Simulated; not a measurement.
Geometry optimisation: input, command and trajectory.

```yaml
crystal:
  lattice:
    - [3.5346988365, 0.0, 0.0]
    - [-1.7673494182, 3.0611389871, 0.0]
    - [0.0, 0.0, 13.8802982852]
  atoms:
    - { symbol: Te, position: [0.3333333333, 0.6666666667, 0.3828213766] }
    - { symbol: Te, position: [0.6666666667, 0.3333333333, 0.6171786234] }
    - { symbol: Te, position: [0.6666666667, 0.3333333333, 0.8828213766] }
    - { symbol: Te, position: [0.3333333333, 0.6666666667, 0.1171786234] }
    - { symbol: W, position: [0.3333333333, 0.6666666667, 0.75] }
    - { symbol: W, position: [0.6666666667, 0.3333333333, 0.25] }
basis:
  ecutwfc: 420
kpoints:
  mp_grid: { grid: [12, 12, 2] }
hamiltonian:
  xc: pbe
  dispersion: d3bj
scf:
  occupations: { method: gaussian, width: 0.02 }
output:
  forces: true
  stress: true
  eigenvalues: true
relax:
  adjacent_minimum: "off"
  f_tol: 0.01
  max_steps: 30
  cell: { stress_tol: 0.1, fix: [volume] }
```

```bash
dft run input.yaml --threads 1 --pin off --max-ram 2560MiB --backend cpu --events-out ev --progress --plain --runs-dir out
```

Theory: DFT PBE+D3(BJ), scalar-relativistic, plane waves, PAW.

The volume is held at 1.03 times that of the relaxed cell.

Of 6 frames 5 are shown, positions in Å and forces in eV/Å; the SCF threshold varies from step to step. Steps run on the plane waves of an earlier cell, with a Pulay correction in the pressure. The basis is chosen afresh for the last frame, the zero of the energies, and at times for earlier ones too; energy and pressure step there, also at an unchanged geometry. The mark taken_back stands on steps that the optimiser undid.

```xyz
6
Lattice="3.5347 0.0000 0.0000 -1.7673 3.0611 0.0000 0.0000 0.0000 13.8803" Properties=species:S:1:pos:R:3:forces:R:3 pbc="T T T" step=1 free_energy_over_end_meV_per_atom=4.52 pressure_GPa=-3.16
Te    0.0000    2.0408    5.3137    0.0000    0.0000   -0.4184
Te    1.7673    1.0204    8.5666    0.0000    0.0000    0.4184
Te    1.7673    1.0204   12.2538    0.0000    0.0000   -0.4184
Te    0.0000    2.0408    1.6265    0.0000    0.0000    0.4184
W     0.0000    2.0408   10.4102    0.0000    0.0000    0.0000
W     1.7673    1.0204    3.4701    0.0000    0.0000    0.0000
6
Lattice="3.5104 0.0000 0.0000 -1.7552 3.0401 0.0000 0.0000 0.0000 14.0729" Properties=species:S:1:pos:R:3:forces:R:3 pbc="T T T" step=2 free_energy_over_end_meV_per_atom=40.26 pressure_GPa=5.15 taken_back
Te    0.0000    2.0267    5.2586    0.0000    0.0000    1.4363
Te    1.7552    1.0134    8.8143    0.0000    0.0000   -1.4363
Te    1.7552    1.0134   12.2951    0.0000    0.0000    1.4363
Te    0.0000    2.0267    1.7778    0.0000    0.0000   -1.4363
W     0.0000    2.0267   10.5547    0.0000    0.0000    0.0000
W     1.7552    1.0134    3.5182    0.0000    0.0000    0.0000
6
Lattice="3.5166 0.0000 0.0000 -1.7583 3.0455 0.0000 0.0000 0.0000 14.0233" Properties=species:S:1:pos:R:3:forces:R:3 pbc="T T T" step=3 free_energy_over_end_meV_per_atom=0.14 pressure_GPa=-1.35
Te    0.0000    2.0303    5.3337    0.0000    0.0000   -0.0602
Te    1.7583    1.0152    8.6896    0.0000    0.0000    0.0602
Te    1.7583    1.0152   12.3453    0.0000    0.0000   -0.0602
Te    0.0000    2.0303    1.6779    0.0000    0.0000    0.0602
W     0.0000    2.0303   10.5175    0.0000    0.0000    0.0000
W     1.7583    1.0152    3.5058    0.0000    0.0000    0.0000
6
Lattice="3.5254 0.0000 0.0000 -1.7627 3.0531 0.0000 0.0000 0.0000 13.9533" Properties=species:S:1:pos:R:3:forces:R:3 pbc="T T T" step=4 free_energy_over_end_meV_per_atom=0.07 pressure_GPa=-1.14
Te    0.0000    2.0354    5.3060    0.0000    0.0000    0.0292
Te    1.7627    1.0177    8.6474    0.0000    0.0000   -0.0292
Te    1.7627    1.0177   12.2826    0.0000    0.0000    0.0292
Te    0.0000    2.0354    1.6707    0.0000    0.0000   -0.0292
W     0.0000    2.0354   10.4650    0.0000    0.0000    0.0000
W     1.7627    1.0177    3.4883    0.0000    0.0000    0.0000
6
Lattice="3.5213 0.0000 0.0000 -1.7606 3.0495 0.0000 0.0000 0.0000 13.9862" Properties=species:S:1:pos:R:3:forces:R:3 pbc="T T T" step=6 free_energy_over_end_meV_per_atom=0.00 pressure_GPa=-1.18
Te    0.0000    2.0330    5.3182    0.0000    0.0000   -0.0003
Te    1.7606    1.0165    8.6680    0.0000    0.0000    0.0003
Te    1.7606    1.0165   12.3112    0.0000    0.0000   -0.0003
Te    0.0000    2.0330    1.6749    0.0000    0.0000    0.0003
W     0.0000    2.0330   10.4896    0.0000    0.0000    0.0000
W     1.7606    1.0165    3.4965    0.0000    0.0000    0.0000
```

The run took 96 s on 1 thread of Arm Neoverse V2, with other jobs on the host, peak memory 0.54 GiB.

Spin–orbit coupling is left out, which can shift energies with elements as heavy as these.